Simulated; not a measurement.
# LaAlGe

Level of theory: DFT, r²SCAN, scalar-relativistic, no spin polarisation; plane waves to 500 eV with PAW datasets, 10×10×10 k-mesh, Gaussian smearing of 0.05 eV. The datasets are the program's generated set soft_2.

```cif
data_structure
_symmetry_space_group_name_H-M 'I4_1md'
_symmetry_Int_Tables_number 109
_cell_length_a 4.3795
_cell_length_b 4.3795
_cell_length_c 14.7538
_cell_angle_alpha 90.000
_cell_angle_beta 90.000
_cell_angle_gamma 90.000
_cell_volume 282.98
loop_
_atom_site_label
_atom_site_type_symbol
_atom_site_symmetry_multiplicity
_atom_site_Wyckoff_symbol
_atom_site_fract_x
_atom_site_fract_y
_atom_site_fract_z
_atom_site_occupancy
La1 La 4 a 0.50000 0.50000 0.99967 1
Al1 Al 4 a 0.00000 0.00000 0.08283 1
Ge1 Ge 4 a 0.00000 0.00000 0.91579 1
```

The chain of runs began from a cell as deposited in COD, expanded in volume.

The cell is relaxed to zero pressure at this level.

The run used a cell of 6 atoms; the mesh refers to it.

| Item | Value |
| --- | --- |
| Volume | 23.58 Å³/atom |
| Band gap | zero (semimetal) |
| Density of states at the Fermi level | about 0.03 states/(eV·atom) (so small a value isn't resolved on this mesh) |
| Bader charges | La 1.35; Al 0.90; Ge -2.25 e |
| f electrons (orthogonalised atomic orbitals) | La 0.14 |
| Formation energy from the elements (0 K, uncorrected) | -0.80 eV/atom |
| Bulk modulus (Birch–Murnaghan) | 74 GPa |

**What was measured.** A cell as deposited of tetragonal LaAlGe (space group I4_1md), temperature not stated, from the Crystallography Open Database (1991), has a, c = 4.336, 14.828 Å and 23.23 Å³/atom.

**Comparison.** The computed cell (4.380, 14.754 Å, 23.58 Å³/atom) differs from the database's by +1.5 % in volume, about +0.5 % in length. The axes miss by +1.0 %, −0.5 %, so errors cancel in the volume. The static lattice lacks zero-point motion and thermal expansion, roughly 0.7 to 1.8 % in volume at 300 K (room temperature assumed) by Grüneisen's rule, γ·3k_BT/(B0·V0) with γ of 1 to 2.5, so this level's own overestimate is larger than the figure, nearer 2.2 to 3.3 %.

No spin–orbit coupling, a notable omission for heavy elements.

Wall-clock times with 6 atoms in the input, where recorded: r2SCAN fixed-volume relaxation (5 runs), 47 to 59 s each; r2SCAN single point, 75 s. They ran on 4 threads of Intel Xeon 6975P-C (Granite Rapids). Launch command: `dft run input.yaml --threads 4 --pin off --max-ram 8192MiB --backend cpu --events-out ev --progress --plain --runs-dir out`. The times give a sense of scale, and aren't a controlled comparison. The hosts were shared with other jobs. The program was a development build.
